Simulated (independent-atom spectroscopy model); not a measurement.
## Microprobe k-ratios of Ba₂ZnAs₂

Material: Ba₂ZnAs₂, density 5.399 g/cm³ (from a cell in the Crystallography Open Database). k-ratios are calculated against notional pure-element standards by Monte Carlo with 8000 tracks; absorption is included, secondary fluorescence is not, and H to Be give no line.

Input settings:

```yaml
task: "epma"
elements: ["Ba", "Zn", "As"]
counts: [2, 1, 2]
density: 5.399   # g/cm^3
beam_energy: 15.0   # keV
take_off_angle: 40   # deg
```

Beam 15 keV at normal incidence, take-off angle 40°.

| line | mass share (%) | k-ratio | k / mass fraction | escaping fraction | mean depth (nm) |
| --- | --- | --- | --- | --- | --- |
| Ba Lα | 56.1 | 0.519 | 0.93 | 0.93 | 280 |
| Zn Kα | 13.3 | 0.147 | 1.10 | 0.97 | 200 |
| As Lα | 30.6 | 0.155 | 0.51 | 0.36 | 340 |

Run: 0.86 s of CPU time on 1 thread of Intel(R) Xeon(R) Processor @ 2.60GHz (shared host), peak memory 0.87 GiB. The time includes the standards where they had not yet been cached.
